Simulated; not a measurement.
A crystal relaxed with r2SCAN has space group I4/mmm (No. 139) and a = 4.685 Å, c = 16.291 Å.

```tsv
atom	site	x	y	z
Ca	4c	0.0000	0.5000	0.0000
Ca	4e	0.0000	0.0000	0.3348
Xx	4e	0.0000	0.0000	0.1391
O	2b	0.5000	0.5000	0.0000
```

r2SCAN gives an indirect gap of 1.27 eV, from Γ to M; the least direct gap is 1.54 eV at Γ–M (0.60 of the way from Γ). With HSE06 the valence top lies at Γ and the conduction bottom at M, 1.57 eV higher; the smallest vertical gap, at Γ–M (0.50 of the way from Γ), is 1.87 eV. The PBE gap is indirect, 0.91 eV (Γ to M), below the direct gap of 1.17 eV at Γ–M (0.60 of the way from Γ). Meshes: r2SCAN 8×8×8, HSE06 4×4×4, PBE 8×8×8. r2SCAN's ε∞ is 7.9 along x and y, 7.3 along z.

Task: Which element is Xx?
A. Bi
B. Ta
C. Nb
D. Sb

Result: D. Xx is Sb: Ca4Sb2O (started from an entry of an open crystallographic database). Around Ca lie 2 O at 2.34 Å and 4 Sb at 3.26 Å; around Ca lie 1 O at 2.69 Å and 5 Sb at 3.19–3.34 Å; around Sb lie 9 Ca at 3.19–3.34 Å; around O lie 6 Ca at 2.34–2.69 Å.

(Simulation; spin polarisation is off.)

Spin-orbit coupling is left out, which matters wherever the heavy atoms make up the band edges.

For a response run the program warns that the ground state's bands aren't all converged, so ε∞ carries an extra error.

Cost: 7 timed runs behind this (inputs of 7 atoms) took 17 s to 6.2 min of wall time each (median 77 s), on 2 threads of AMD EPYC 7R13 (Zen 3), plus one NVIDIA H100 GPU for 3 of the runs. Among them: PBE band structure, 17 s on 2 threads; HSE06 single point, 78 s on one NVIDIA H100 GPU, with 2 threads. The times give a sense of scale, and aren't a controlled comparison. The hosts were shared, and the program was a development build.
